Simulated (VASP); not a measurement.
CuCl: relaxation of cell and atoms with RPBE

Crystal: CuCl.

```
CELL_PARAMETERS angstrom
3.91000 0.00000 0.00000
-1.95500 3.38616 0.00000
0.00000 0.00000 6.42000
ATOMIC_POSITIONS crystal
Cu 0.33333 0.66667 0.00000
Cu 0.66667 0.33333 0.50000
Cl 0.33333 0.66667 0.38500
Cl 0.66667 0.33333 0.88500
```

| Item | Value |
| --- | --- |
| Program | VASP 6.6.1 |
| Task | relaxation of cell and atoms |
| Functional | RPBE |
| Potentials or basis | VASP PAW PBE potentials, release 64 (Cu, Cl) |
| Cutoff | 600 eV |
| k mesh | 9 × 9 × 4 |
| Occupations | gaussian, width 0.03 eV |
| Spin | no spin polarisation |
| Further INCAR settings | ALGO = Normal; EDIFF = 1e-06; IBRION = 2; EDIFFG = -0.01; NSW = 90; ISIF = 3 |

The relaxed volume is 21.36 Å³/atom. The relaxed cell is a = 3.916 Å, b = 3.916 Å, c = 6.434 Å, α = 90.00°, β = 90.00°, γ = 120.00° and the space group after relaxing (to 0.05 Å) is P6_3mc (No. 186). The energy gained by relaxing is 1.5 meV/atom, the ionic steps are 10 and the pressure after relaxing is 0.0 GPa. The largest force after relaxing is 0.006 eV/Å and the band gap on the k mesh is 0.58 eV, direct.

Forces in eV/Å, atoms in the order of the input:
```
Cu   0.000  0.000  0.006
Cu   0.000  0.000  0.006
Cl   0.000  0.000 -0.006
Cl   0.000  0.000 -0.006
```

Step by step:
| step | energy change (eV) | largest force (eV/Å) | pressure (GPa) | volume (Å³) |
| --- | --- | --- | --- | --- |
| 1 | 0.0000 | 0.0570 | 0.39 | 85.00 |
| 2 | -0.0018 | 0.0456 | -0.02 | 85.64 |
| 3 | -0.0021 | 0.0419 | -0.17 | 85.91 |
| 4 | -0.0027 | 0.0362 | -0.08 | 85.76 |
| 5 | -0.0034 | 0.0279 | 0.05 | 85.47 |
| 6 | -0.0035 | 0.0257 | 0.11 | 85.42 |
| 7 | -0.0039 | 0.0184 | -0.01 | 85.56 |
| 8 | -0.0043 | 0.0066 | -0.10 | 85.77 |
| 9 | -0.0049 | 0.0073 | -0.13 | 85.69 |
| 10 | -0.0060 | 0.0064 | -0.02 | 85.46 |

Final structure:
```cif
data_structure
_symmetry_space_group_name_H-M 'P 1'
_symmetry_Int_Tables_number 1
_cell_length_a 3.9164
_cell_length_b 3.9164
_cell_length_c 6.4336
_cell_angle_alpha 90.000
_cell_angle_beta 90.000
_cell_angle_gamma 120.000
_cell_volume 85.46
loop_
_atom_site_label
_atom_site_type_symbol
_atom_site_fract_x
_atom_site_fract_y
_atom_site_fract_z
_atom_site_occupancy
Cu1 Cu 0.33333 0.66667 0.00632 1
Cu2 Cu 0.66667 0.33333 0.50632 1
Cl1 Cl 0.33333 0.66667 0.37868 1
Cl2 Cl 0.66667 0.33333 0.87868 1
```

Levels at points of the mesh, in eV from the valence-band top:
| k point | band 15 | band 16 | band 17 | band 18 | band 19 | band 20 | band 21 | band 22 |
| --- | --- | --- | --- | --- | --- | --- | --- | --- |
| (0.00, 0.00, 0.00) | -0.48 | -0.06 | 0.00 | 0.00 | 0.58 | 2.75 | 6.77 | 6.77 |
| (0.00, 0.00, 0.50) | -0.26 | -0.26 | -0.26 | -0.26 | 2.18 | 2.18 | 5.93 | 5.93 |

Wall time 3.1 min on 1 thread of Intel(R) Xeon(R) 6975P-C (Granite Rapids), on a shared host, peak memory 0.27 GiB.

Caveat: the PAW data sets were made with another functional, which shifts forces and pressure a little; an odd mesh through Γ misses points on the zone boundary, where band edges often lie. RPBE and its kin give volumes clearly too large for solids.
